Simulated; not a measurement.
Crystal: Zn.

```xyz
2
Lattice="2.6700 0.0000 0.0000 -1.3350 2.3123 0.0000 0.0000 0.0000 4.9660" Properties=species:S:1:pos:R:3 pbc="T T T"
Zn    1.3350    0.7708    3.7245
Zn    0.0000    1.5415    1.2415
```

| Property | Result |
| --- | --- |
| Program | unnamed code |
| Task | relaxation of cell and atoms |
| Functional | r2SCAN-PBE |
| Potentials or basis | all-electron LAPW, scalar-relativistic |
| Basis error allowed | 0.0005 eV/atom |
| k mesh | 11 × 11 × 6 |
| Occupations | gaussian, width 0.01 eV |
| Spin | collinear spin, ferromagnetic start |
| Starting moments | [0.5, 0.5] μB |

At the start: volume 15.33 Å³/atom.

Problem. How do energy, volume and symmetry change on relaxing?

Solution. Over 8 steps the energy falls by 43.1 meV/atom and the volume is 13.81 Å³/atom (-9.9 %); space group P6_3/mmc (No. 194, to 0.05 Å); moment 0.00 μB per cell.

The path:
```csv
step,energy change (eV),largest force (eV/Å),volume (Å³)
1,0.0000,0.0000,30.66
2,-0.0639,0.0000,28.34
3,-0.0704,0.0000,27.46
4,-0.0791,0.0000,27.07
5,-0.0855,0.0000,27.57
6,-0.0860,0.0000,27.64
7,-0.0861,0.0000,27.61
8,-0.0862,0.0000,27.61
```

Final structure:
```cif
data_structure
_symmetry_space_group_name_H-M 'P 1'
_symmetry_Int_Tables_number 1
_cell_length_a 2.6794
_cell_length_b 2.6794
_cell_length_c 4.4414
_cell_angle_alpha 90.000
_cell_angle_beta 90.000
_cell_angle_gamma 120.000
_cell_volume 27.61
loop_
_atom_site_label
_atom_site_type_symbol
_atom_site_fract_x
_atom_site_fract_y
_atom_site_fract_z
_atom_site_occupancy
Zn1 Zn 0.66667 0.33333 0.75000 1
Zn2 Zn 0.33333 0.66667 0.25000 1
```

Caveat: the starting moments weren't kept.

Time and hardware: the r2SCAN-PBE cell relaxation behind this (2 atoms in its input) needed 4.8 min on one thread of AMD EPYC 7R43 (Zen 3), with a peak memory of 0.65 GiB. The command was `dft run input.yaml --threads 1 --pin off --max-ram 2560MiB --backend cpu --events-out ev --progress --plain --runs-dir out`. The host was shared, so the time is rough. The program was a development build.
